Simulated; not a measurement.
# ZnSe (F-43m): how far a G0W0 gap depends on its settings

Aim: test how the G0W0 gap of the known phase of ZnSe (F-43m) with 2 atoms a cell moves with the number of bands, the screening cutoff and the other choices.

The runs shown are made with the unnamed code. G0W0, plane waves. (Simulation; spin polarisation is off.)

1 further run of the same task is left out (it didn't finish).

### Step 1. The system as given

The cell was relaxed beforehand with r2SCAN.

Space group F-43m (No. 216), cubic; a = 5.665 Å in the conventional setting, 22.72 Å³ an atom. Around Zn lie 4 Se at 2.45 Å; around Se lie 4 Zn at 2.45 Å.

Structure file:

```cif
data_structure
_symmetry_space_group_name_H-M 'F-43m'
_symmetry_Int_Tables_number 216
_cell_length_a 5.6648
_cell_length_b 5.6648
_cell_length_c 5.6648
_cell_angle_alpha 90.000
_cell_angle_beta 90.000
_cell_angle_gamma 90.000
_cell_volume 181.79
loop_
_atom_site_label
_atom_site_type_symbol
_atom_site_symmetry_multiplicity
_atom_site_Wyckoff_symbol
_atom_site_fract_x
_atom_site_fract_y
_atom_site_fract_z
_atom_site_occupancy
Zn1 Zn 4 a 0.00000 0.00000 0.00000 1
Se1 Se 4 d 0.25000 0.25000 0.75000 1
```

### Step 2. From PBE, 60 empty bands, 80 eV

File input.yaml:

```yaml
crystal:
  lattice:
    - [0.0, 2.8324246788, 2.8324246788]
    - [2.8324246788, 0.0, 2.8324246788]
    - [2.8324246788, 2.8324246788, 0.0]
  atoms:
    - { symbol: Zn, position: [0.0, 0.0, 0.0] }
    - { symbol: Se, position: [0.25, 0.25, 0.25] }
kpoints:
  mp_grid: { grid: [4, 4, 4] }
hamiltonian:
  xc: pbe
scf:
  occupations: { method: fixed }
gw:
  n_empty_bands: 60
  ecut_chi: 80
  qp_bands: [v1, c1]
  qp_kpoints: band_edges
  screening: { model: contour_deformation }
```

Launch:

```
$ dft run input.yaml --threads 4 --pin off --max-ram 3686MiB --backend cpu --events-out ev --progress --plain --runs-dir out
```

The program printed, cut to the lines that bear on the results:

```text
Warning: RAYON_NUM_THREADS=4 ignored (pool sized by the plan → 4); use --threads N
[...]
Pseudopotentials: kind: paw
Pseudopotential: Zn, paw, valence charge 12, recommended cutoff 420 eV (normal), Zn.paw
Pseudopotential: Se, paw, valence charge 16, recommended cutoff 420 eV (normal), Se.paw
Functional definition: PBE
[...]
Crystal: 2 atoms, lattice volume = 45.447 Å³
Basis set: ecut = 420 eV, 893 PW (Γ)
Bands: 18, of which v1, the nominal top of the filled ones, is band 14 counted from 1 (13 counted from 0)
Symmetry: 24 space group operations
Space group: F-43m (ITA 216), of the structure as read, at distance tolerance 3.6e-5 Å
k-points: 8 of 64 (time reversal used)
[...]
SCF iter   1: F=—  HF=-8789.458599 eV  |F-HF|=—  |Δ(HF+E_count)|=         —  Δρ=7.18e-4  dr2=2.92e-4  ethr=1.77e-3  ⟨swp⟩=5.0  Hψ=661  notcnv=0  defer=11
[...]
SCF iter   6: F=-8789.458572 eV  HF=-8789.458572 eV  |F-HF|=6.38e-10  |Δ(HF+E_count)|=   9.80e-8  Δρ=4.48e-6  dr2=4.80e-9  ethr=3.57e-10  ⟨swp⟩=5.6  Hψ=573  notcnv=0
[...]
NSCF: frozen V_eff on 8 k-points
G₀W₀ screening: q 1/8
G₀W₀ screening: q 2/8 (q-point 5)
G₀W₀ screening: q 3/8 (q-point 6)
G₀W₀ screening: q 4/8 (q-point 2)
G₀W₀ screening: q 5/8 (q-point 4)
G₀W₀ screening: q 6/8 (q-point 8)
G₀W₀ screening: q 7/8 (q-point 3)
G₀W₀ screening: q 8/8 (q-point 7)
G₀W₀ self-energy: k 1/5
G₀W₀ self-energy: k 2/5
G₀W₀ self-energy: k 3/5
G₀W₀ self-energy: k 4/5
G₀W₀ self-energy: k 5/5
NSCF: frozen V_eff on 1 k-points
[...]
  gw.qp_kpoints: band_edges: 5 of 8 stored k-points solved, in 1 pass; an edge of the gap read off the rows below is read off those points alone
    valence top: of the k-points left out ik 5 came nearest to being solved in a further pass, in band 14 (counted from 1, as in the quasiparticle table): it holds the edge there only if its correction is more favourable than any solved in that band by at least 0.915 eV; those differ by 0.098 eV
    conduction bottom: of the k-points left out ik 3 came nearest to being solved in a further pass, in band 15 (counted from 1, as in the quasiparticle table): it holds the edge there only if its correction is more favourable than any solved in that band by at least 2.129 eV; those [...]
    ik  band        ε_KS         Σx   Σc(E_QP)       V_xc       Z   E_QP_lin       E_QP  E_QP is
     0    14      6.8286   -21.9673     2.5656   -18.8656  0.7540     6.2821     6.2924  root
     0    15      8.1101    -9.4860    -3.7805   -13.8054  0.7771     8.6590     8.6489  root
     1    14      6.3491   -21.1000     2.6039   -17.9343  0.7514     5.7754     5.7872  root
     1    15      9.5663    -8.9455    -3.9214   -13.3816  0.7724    10.0902    10.0808  root
     2    14      5.9561   -20.4533     2.6671   -17.2067  0.7486     5.3635     5.3765  root
     2    15      9.3599    -8.7794    -3.8718   -13.1273  0.7748     9.8438     9.8360  root
     4    14      5.2303   -19.4176     2.7760   -16.0212  0.7426     4.5936     4.6098  root
     4    15     10.5674    -8.1733    -3.8856   -12.3798  0.7726    10.8917    10.8883  root
     6    14      4.6327   -18.3954     2.8641   -14.8968  0.7359     3.9805     3.9983  root
     6    15      9.7953    -6.9996    -3.6037   -10.6424  0.7821     9.8345     9.8344  root
```

Run time: 5.3 s. Hardware: 4 threads of Arm Neoverse N1, shared host; peak memory 0.36 GiB.

On its 4×4×4 mesh the gap goes from 1.28 eV (PBE) to 2.36 eV, a shift of +1.08 eV, with 60 empty bands and a screening cutoff of 80 eV. The renormalisation factors Z of the two edge bands lie between 0.74 and 0.78.

### Step 3. From PBE, 25 empty bands, 100 eV

input.yaml, as its differences from that of step 2:

```diff
@@ -15,4 +15,4 @@
 gw:
-  n_empty_bands: 60
-  ecut_chi: 80
+  n_empty_bands: 25
+  ecut_chi: 100
   qp_bands: [v1, c1]
```

Launch:

```
$ dft run input.yaml --threads 4 --pin off --max-ram 3686MiB --backend cpu --events-out ev --progress --plain --runs-dir out
```

The program printed, cut to the lines that bear on the results:

```text
Warning: RAYON_NUM_THREADS=4 ignored (pool sized by the plan → 4); use --threads N
[...]
[... 4 set-up lines as earlier in the session ...]
[...]
Crystal: 2 atoms, lattice volume = 45.447 Å³
Basis set: ecut = 420 eV, 893 PW (Γ)
Bands: 18, of which v1, the nominal top of the filled ones, is band 14 counted from 1 (13 counted from 0)
[... 2 set-up lines as earlier in the session ...]
k-points: 8 of 64 (time reversal used)
[...]
SCF iter   1: F=—  HF=-8789.458599 eV  |F-HF|=—  |Δ(HF+E_count)|=         —  Δρ=7.18e-4  dr2=2.92e-4  ethr=1.77e-3  ⟨swp⟩=5.0  Hψ=661  notcnv=0  defer=11
[...]
    ik  band        ε_KS         Σx   Σc(E_QP)       V_xc       Z   E_QP_lin       E_QP  E_QP is
     0    14      6.8286   -21.9673     2.8544   -18.8656  0.7532     6.5793     6.5812  root
     0    15      8.1101    -9.4860    -3.4924   -13.8054  0.7774     8.9702     8.9370  root
     1    14      6.3491   -21.1000     2.8859   -17.9343  0.7506     6.0667     6.0692  root
     1    15      9.5663    -8.9455    -3.6134   -13.3816  0.7731    10.4225    10.3889  root
     2    14      5.9561   -20.4533     2.9442   -17.2067  0.7479     5.6506     5.6537  root
     2    15      9.3599    -8.7794    -3.5679   -13.1273  0.7755    10.1684    10.1399  root
     4    14      5.2303   -19.4176     3.0385   -16.0212  0.7418     4.8677     4.8723  root
     4    15     10.5674    -8.1733    -3.5951   -12.3798  0.7732    11.1941    11.1788  root
     6    14      4.6327   -18.3954     3.1172   -14.8968  0.7354     4.2457     4.2514  root
     6    15      9.7953    -6.9996    -3.3721   -10.6424  0.7822    10.0683    10.0660  root
```

Run time: 4 s. Hardware: 4 threads of Arm Neoverse N1, shared host; peak memory 0.31 GiB.

On its 4×4×4 mesh the gap goes from 1.28 eV (PBE) to 2.36 eV, a shift of +1.08 eV, with 25 empty bands and a screening cutoff of 100 eV. The renormalisation factors Z of the two edge bands lie between 0.74 and 0.78.

### Step 4. From HSE06, 90 empty bands, 60 eV

input.yaml, as its differences from that of step 3:

```diff
@@ -11,3 +11,3 @@
 hamiltonian:
-  xc: pbe
+  xc: hse06
 scf:
@@ -15,4 +15,4 @@
 gw:
-  n_empty_bands: 25
-  ecut_chi: 100
+  n_empty_bands: 90
+  ecut_chi: 60
   qp_bands: [v1, c1]
```

Launch:

```
$ dft run input.yaml --threads 4 --pin off --max-ram 3686MiB --backend cpu --events-out ev --progress --plain --runs-dir out
```

The program printed:

```text
Warning: RAYON_NUM_THREADS=4 ignored (pool sized by the plan → 4); use --threads N
Engine: dft, aarch64-unknown-linux-gnu
[... 3 set-up lines as earlier in the session ...]
Functional definition: HSE06
  parameter a = 0.25
  parameter omega = 0.11/bohr
  exchange = pbe_x - a*pbe_x_sr(omega) + a*exact_x_sr(omega)
  correlation = pbe_c
davidson cushion auto → on  (no smearing: the cushion is to keep the highest requested band from converging to the state above it; pin scf.eigensolver.cushion to override)
Crystal: 2 atoms, lattice volume = 45.447 Å³
Basis set: ecut = 420 eV, 893 PW (Γ)
Bands: 18, of which v1, the nominal top of the filled ones, is band 14 counted from 1 (13 counted from 0)
[... 2 set-up lines as earlier in the session ...]
k-points: 8 of 64 (time reversal used)
Non-local potential: Zn, projectors of the file, l = 0: 2, l = 1: 2, l = 2: 3, l = 3: 1
Non-local potential: Se, projectors of the file, l = 0: 2, l = 1: 2, l = 2: 3, l = 3: 1
PAW form: soft (Blöchl's): semilocal exchange-correlation on the pseudo side does not see the compensation charge
PAW frozen core: Zn, regenerated for the run's functional, and the local potential with it (the file was generated under x = pbe(κ = 0.804, μ = 0.2195149727645171), c = pbe(β = 0.06672455060314922))
PAW frozen core: Se, regenerated for the run's functional, and the local potential with it (the file was generated under x = pbe(κ = 0.804, μ = 0.2195149727645171), c = pbe(β = 0.06672455060314922))
PAW one-centre angular grid: Zn, 590 points (default); XC on 64 Gauss nodes
PAW one-centre angular grid: Se, 590 points (default); XC on 64 Gauss nodes
Initial density: superposition of atomic densities (neutral atoms: chi_scale 0, normalization atom), corrected by the library's trained network
Initial wavefunctions: pseudopotential atomic-orbital guess
Functional: x = pbe(κ = 0.804, μ = 0.2195149727645171), c = pbe(β = 0.06672455060314922), warm-up for x = pbe(κ = 0.804, μ = 0.2195149727645171) + 0.25 (exact − pbe) at short range (hse, ω = 0.20786987370883472 Å⁻¹), c = pbe(β = 0.06672455060314922); HSE06 as pw.x's `hse` composes it (authors' and Libxc's form: `xc: wpbeh`)
SCF iter   1: F=—  HF=-8789.460490 eV  |F-HF|=—  |Δ(HF+E_count)|=         —  Δρ=1.83e-3  dr2=7.58e-4  ethr=1.77e-3  ⟨swp⟩=7.9  Hψ=664  notcnv=0
preconditioner: auto → none  [insulator: Δε(μ)=1.293 eV  Ē_g=11.909 eV  n_scr=14 (ndim 8)  ℏωp=23.4 eV  f_vac=0.121]
SCF iter   2: F=—  HF=-8789.460348 eV  |F-HF|=—  |Δ(HF+E_count)|=   1.42e-4  Δρ=1.02e-3  dr2=3.55e-4  ethr=2.71e-6  ⟨swp⟩=4.8  Hψ=568  notcnv=0
iter 3 solved again at ethr=4.46e-8 eV; its pass at ethr=1.27e-6 eV (dr2=1.25e-5 eV) is discarded
SCF iter   3: F=-8789.460197 eV  HF=-8789.460190 eV  |F-HF|=7.58e-6  |Δ(HF+E_count)|=   1.58e-4  Δρ=2.23e-4  dr2=1.25e-5  ethr=4.46e-8  ⟨swp⟩=2.2  Hψ=747  notcnv=0
SCF 1 stopped early in 3 iterations: F = -8789.460197 eV  dr2 = 1.25e-5
Initial density: handed on by an earlier stage of this run
Initial wavefunctions: those handed on with the density
Functional: x = pbe(κ = 0.804, μ = 0.2195149727645171) + 0.25 (exact − pbe) at short range (hse, ω = 0.20786987370883472 Å⁻¹), c = pbe(β = 0.06672455060314922); HSE06 as pw.x's `hse` composes it (authors' and Libxc's form: `xc: wpbeh`)
Exchange kernel: α = 0.2500, screened, ω = 0.2079 Å⁻¹, Wigner–Seitz truncation, v(0) = 1027.0918 eV·Å³, q-mesh 4×4×4, nearest image of the exchange supercell L = 16.02 Å, pair-density grid 15×15×15, without the augmentation charges, whose exchange is taken in its separable form by FFT convolution over the k-point mesh (sized by the pseudopotential files, 24×24×24 at the most), smooth part of the exact exchange by density-matrix convolution
Frozen-core exchange: fock
SCF iter   1: F=—  HF=-8791.151411 eV  |F-HF|=—  |Δ(HF+E_count)|=         —  Δρ=2.03e-2  dr2=9.55e-2  ethr=4.46e-7  ⟨swp⟩=6.9  Hψ=764  notcnv=0
preconditioner: auto → none  [insulator: Δε(μ)=2.400 eV  Ē_g=14.430 eV  n_scr=14 (ndim 8)  ℏωp=23.4 eV  f_vac=0.122]
SCF iter   2: F=—  HF=-8791.120522 eV  |F-HF|=—  |Δ(HF+E_count)|=   3.09e-2  Δρ=2.87e-3  dr2=5.29e-3  ethr=4.46e-7  ⟨swp⟩=5.0  Hψ=662  notcnv=0
SCF iter   3: F=—  HF=-8791.125195 eV  |F-HF|=—  |Δ(HF+E_count)|=   4.67e-3  Δρ=4.39e-3  dr2=3.96e-3  ethr=4.46e-7  ⟨swp⟩=4.9  Hψ=610  notcnv=0
SCF iter   4: F=—  HF=-8791.124839 eV  |F-HF|=—  |Δ(HF+E_count)|=   3.56e-4  Δρ=1.78e-3  dr2=6.40e-4  ethr=4.46e-7  ⟨swp⟩=4.0  Hψ=504  notcnv=0
SCF iter   5: F=—  HF=-8791.125811 eV  |F-HF|=—  |Δ(HF+E_count)|=   9.72e-4  Δρ=7.80e-4  dr2=1.40e-4  ethr=4.46e-7  ⟨swp⟩=4.0  Hψ=456  notcnv=0
SCF iter   6: F=-8791.125733 eV  HF=-8791.125733 eV  |F-HF|=6.62e-8  |Δ(HF+E_count)|=   7.74e-5  Δρ=1.48e-5  dr2=5.80e-6  ethr=4.46e-7  ⟨swp⟩=4.0  Hψ=403  notcnv=0
SCF 2 stopped early in 6 iterations: F = -8791.125733 eV  dr2 = 5.80e-6
hybrid outer 1: dexx = +1.185e-2 eV, tail = 7.42e-5 eV
Exchange kernel: α = 0.2500, screened, ω = 0.2079 Å⁻¹, Wigner–Seitz truncation, v(0) = 1027.0918 eV·Å³, q-mesh 4×4×4, nearest image of the exchange supercell L = 16.02 Å, pair-density grid 15×15×15, without the augmentation charges, whose exchange is taken in its separable form by FFT convolution over the k-point mesh (sized by the pseudopotential files, 24×24×24 at the most), smooth part of the exact exchange by density-matrix convolution
Frozen-core exchange: fock
SCF iter   1: F=—  HF=-8791.125386 eV  |F-HF|=—  |Δ(HF+E_count)|=         —  Δρ=9.49e-5  dr2=2.53e-6  ethr=1.32e-6  ⟨swp⟩=2.5  Hψ=325  notcnv=0
preconditioner: auto → none  [insulator: Δε(μ)=2.443 eV  Ē_g=14.155 eV  n_scr=14 (ndim 8)  ℏωp=23.4 eV  f_vac=0.124]
iter 2 solved again at ethr=5.16e-10 eV; its pass at ethr=8.32e-9 eV (dr2=1.44e-7 eV) is discarded
SCF iter   2: F=—  HF=-8791.125386 eV  |F-HF|=—  |Δ(HF+E_count)|=   2.86e-7  Δρ=2.95e-5  dr2=2.92e-7  ethr=5.16e-10  ⟨swp⟩=2.0  Hψ=864  notcnv=0
SCF iter   3: F=—  HF=-8791.125387 eV  |F-HF|=—  |Δ(HF+E_count)|=   8.72e-7  Δρ=2.22e-5  dr2=1.25e-7  ethr=5.16e-10  ⟨swp⟩=4.0  Hψ=485  notcnv=0
SCF iter   4: F=-8791.125387 eV  HF=-8791.125387 eV  |F-HF|=9.15e-10  |Δ(HF+E_count)|=   3.08e-8  Δρ=6.04e-6  dr2=8.50e-9  ethr=4.02e-10  ⟨swp⟩=3.0  Hψ=369  notcnv=0
SCF 3 converged in 4 iterations: F = -8791.125387 eV  dr2 = 8.50e-9
hybrid outer 2: dexx = +9.265e-7 eV, tail = 5.09e-8 eV, Δε = 3.56e-3 eV (about 1.46e-4 eV left of the loop's levels)
NSCF: frozen V_eff on 8 k-points
Exchange-term sweep: 0 of 8 (spin, k) points
Exchange-term sweep: 1 of 8 (spin, k) points
Exchange-term sweep: 2 of 8 (spin, k) points
Exchange-term sweep: 3 of 8 (spin, k) points
Exchange-term sweep: 4 of 8 (spin, k) points
Exchange-term sweep: 5 of 8 (spin, k) points
Exchange-term sweep: 6 of 8 (spin, k) points
Exchange-term sweep: 7 of 8 (spin, k) points
Exchange-term sweep: 8 of 8 (spin, k) points
G₀W₀ screening: q 1/8
G₀W₀ screening: q 2/8 (q-point 5)
G₀W₀ screening: q 3/8 (q-point 6)
G₀W₀ screening: q 4/8 (q-point 2)
G₀W₀ screening: q 5/8 (q-point 4)
G₀W₀ screening: q 6/8 (q-point 8)
G₀W₀ screening: q 7/8 (q-point 3)
G₀W₀ screening: q 8/8 (q-point 7)
G₀W₀ self-energy: k 1/5
G₀W₀ self-energy: k 2/5
G₀W₀ self-energy: k 3/5
G₀W₀ self-energy: k 4/5
G₀W₀ self-energy: k 5/5
NSCF: frozen V_eff on 1 k-points
hybrid SCF converged: 2 outer / 10 inner (+3 warm-up), last move |dexx| = 9.26e-7 eV, tail = 5.09e-8 eV
Stability not checked: this state was not tested for a lower state beside it, because the functional holds exact exchange (a hybrid, or Hartree-Fock), whose exchange loop this test does not read (fock_operator; see scf.lower_state_search)
Free energy (F): -8791.125387 eV
Frozen-core exchange: fock
Harris-Foulkes:  -8791.125387 eV  (|F-HF|=9.15e-10)
Internal energy: -8791.125387 eV  (E = F + TS)
E sigma→0 (E₀):  -8791.125387 eV
Fermi energy:    6.165276 eV
--- Per-component energies (eV) ---
  E_band       = -453.798733
  E_kinetic    = 249.300130
  E_local      = -4400.056929  (includes V_loc(G=0)·N_el)
  E_nonlocal   = 22.367963
  E_hartree    = 2044.259953
  E_xc         = -192.387008
  E_vxc        = -120.140831  (∫ρ·V_xc dr)
  E_exx        = -110.199678  (= α·E_x^exact, valence–valence)
  E_paw        = -3681.714570  (= ΣΔE_a)
  E_vpaw       = -73.388284  (= ΣTr[D̂ρ^β])
  E_aug_tail   = -0.000900  (compensation charges beyond the density's cutoff)
  E_ewald      = -2722.264035
  E_core_change = -0.430313  (= ΣΔE_core)
  E_smearing   = -0.000000  (= −TS)
  E_closure    = -0.000000  (closes the sum)
  Σ components = -8791.125387   (vs F -8791.125387, Δ=1.82e-12)
--- Band table (eV; the first three rows and the last of 8) ---
  k-point 0: bands = ["-44.1790", "-44.1790", "-44.1790", "-44.1738", "-44.1738", "-8.1871", "-2.0982", "-2.0982", "-2.0982", "-1.7713", "-1.7713", "6.1653", "6.1653", "6.1653", "8.6091", "13.1140"]
  k-point 1: bands = ["-44.1790", "-44.1790", "-44.1790", "-44.1738", "-44.1738", "-7.7881", "-2.0525", "-2.0525", "-1.9851", "-1.7718", "-1.7718", "2.9375", "5.6660", "5.6660", "10.0612", "13.7733"]
  k-point 2: bands = ["-44.1789", "-44.1789", "-44.1789", "-44.1737", "-44.1737", "-7.3211", "-2.0184", "-2.0184", "-1.7579", "-1.7579", "-1.5851", "0.6258", "5.2512", "5.2512", "9.8294", "13.6602"]
  k-point 7: bands = ["-44.1790", "-44.1789", "-44.1788", "-44.1737", "-44.1737", "-7.0268", "-1.9611", "-1.9286", "-1.8074", "-1.7807", "-1.4282", "1.2426", "3.1644", "3.3863", "12.5954", "13.0667"]
  guard bands above this table: 2 of the run's 18 bands. The solve was not asked for them (output.publish_guard_bands: true or output.eigenvalues: true publishes all)
--- G₀W₀: contour deformation, 6 samples at zero and on the imaginary axis and 2 off it, 64 q-points, 90 empty bands' worth ---
  eigenvalues of the whole cell's RPA ε∞ on this k-mesh (on a slab, of 1 + 4πα/V) = 6.8346, 6.8346, 6.8346; static W/v taken at q = 0 is 0.146314
  gw.qp_kpoints: band_edges: 5 of 8 stored k-points solved, in 1 pass; an edge of the gap read off the rows below is read off those points alone
    valence top: of the k-points left out ik 5 came nearest to being solved in a further pass, in band 14 (counted from 1, as in the quasiparticle table): it holds the edge there only if its correction is more favourable than any solved in that band by at least 0.956 eV; those differ by 0.062 eV
    conduction bottom: of the k-points left out ik 3 came nearest to being solved in a further pass, in band 15 (counted from 1, as in the quasiparticle table): it holds the edge there only if its correction is more favourable than any solved in that band by at least 2.170 eV; those differ by 0.360 eV
    ik  band        ε_KS         Σx   Σc(E_QP)       V_xc       Z   E_QP_lin       E_QP  E_QP is
     0    14      6.1653   -20.9820     2.1312   -18.6875  0.7977     6.0017     6.0020  root
     0    15      8.6091    -8.9510    -3.7255   -12.9782  0.8168     8.9117     8.9107  root
     1    14      5.6660   -20.2224     2.1666   -17.8748  0.7953     5.4845     5.4849  root
     1    15     10.0612    -8.4507    -3.8336   -12.5691  0.8127    10.3469    10.3459  root
     2    14      5.2512   -19.6711     2.2255   -17.2557  0.7926     5.0608     5.0613  root
     2    15      9.8294    -8.3047    -3.7848   -12.3470  0.8148    10.0876    10.0869  root
     4    14      4.4841   -18.7265     2.3155   -16.1932  0.7875     4.2656     4.2663  root
     4    15     10.9501    -7.4485    -3.7787   -11.3424  0.8138    11.0655    11.0653  root
     6    14      3.8530   -17.9115     2.4087   -15.2775  0.7820     3.6269     3.6277  root
     6    15     10.0121    -6.4496    -3.5540    -9.9451  0.8210     9.9536     9.9536  root
```

It took 31 s on 4 threads of Arm Neoverse N1, shared host; peak memory 0.75 GiB.

With 90 empty bands and 60 eV for the screening, the 4×4×4 mesh shows 2.44 eV for HSE06 and 2.91 eV for the quasiparticles (+0.47 eV). The renormalisation factors Z of the two edge bands lie between 0.78 and 0.82.

### Step 5. From PBE, 60 empty bands, 80 eV, static_remainder True

input.yaml, as its differences from that of step 4:

```diff
@@ -11,3 +11,3 @@
 hamiltonian:
-  xc: hse06
+  xc: pbe
 scf:
@@ -15,4 +15,4 @@
 gw:
-  n_empty_bands: 90
-  ecut_chi: 60
+  n_empty_bands: 60
+  ecut_chi: 80
   qp_bands: [v1, c1]
@@ -20 +20,2 @@
   screening: { model: contour_deformation }
+  static_remainder: true
```

Launch:

```
$ dft run input.yaml --threads 4 --pin off --max-ram 3686MiB --backend cpu --events-out ev --progress --plain --runs-dir out
```

The program printed:

```text
Error: gw.static_remainder: true with hamiltonian.pseudopotentials.kind: paw|paw_fr|all_electron — the remainder's closure is formed of plane waves alone, without the terms of the atoms; leave out gw.static_remainder, or use kind: nc
```

It took 0.03 s on 4 threads of Arm Neoverse N1, shared host; peak memory 0.031 GiB.

The program ended this run without a value; the message names the cause.

### Step 6. All runs side by side

```
start  potentials  frequencies  empty bands  cutoff (eV)   mesh  Kohn-Sham gap (eV)  G0W0 gap (eV)
  PBE         PAW         full           60           80  4×4×4                1.28           2.36
  PBE         PAW         full           25          100  4×4×4                1.28           2.36
HSE06         PAW         full           90           60  4×4×4                2.44           2.91
```

Gaps are those on each run's own mesh. Runs that failed or were set aside have no row.

Over the runs in the table the G0W0 gap on the mesh spans 2.36 to 2.91 eV, and the shift from the starting levels +0.46 to +1.07 eV; where more than one setting differs between two runs, no single one explains their difference. The G0W0 figures hold for the stated bands, cutoff and mesh and aren't extrapolated.
